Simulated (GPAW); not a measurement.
CrSBr:

```
Br Cr S
1.0
     3.54046    0.00000    0.00000
     0.00000    4.75547    0.00000
     0.00000    0.00000    8.39404
Br Cr S
2 2 2
Direct
  0.50000 0.50000 0.33404
  0.00000 0.00000 0.66596
  0.00000 0.50000 0.12126
  0.50000 0.00000 0.87874
  0.00000 0.00000 0.07050
  0.50000 0.50000 0.92950
```

The cell is a database's computed one.

Program: GPAW 26.7.0. Alike in all runs: spin collinear, ferromagnetic start; cell as given; cutoff (eV) 600; smearing fermi-dirac 0.05 eV.

Q: Order these runs on this cell by their pressure, lowest first.
A. level PBEsol; potentials or basis PAW data sets generated in the run's folder for this functional, pw; k mesh 8 × 6 × 3
B. level r2SCAN; potentials or basis GPAW PAW data sets (gpaw-data 1.2.1), pw; k mesh 5 × 4 × 2; band path GXSYGZURTZ,YT,UX,SR; band points 80; ranks 4
C. level LDA; potentials or basis the program's PAW data sets (release 1.2.1) made for this functional, pw; k mesh 5 × 4 × 2; band path GXSYGZURTZ,YT,UX,SR; band points 80

A: C (-5.3 GPa), A (-2.6 GPa), B (0.1 GPa).

Caveats: only a ferromagnetic start was run, and an antiferromagnetic order may lie lower in energy; the PAW data sets were made with another functional, which shifts forces and pressure a little (some runs).

Not every run made on this cell is shown here.

Wall times with 6 atoms in the input: PBEsol single point, 4.7 min on one thread of Arm Neoverse V2; r2SCAN band structure, 8.3 min on 4 MPI ranks of Arm Neoverse V2; LDA band structure, 15 min on one thread of Arm Neoverse V1. This isn't a like-for-like benchmark. The hosts were shared, so the times are rough.
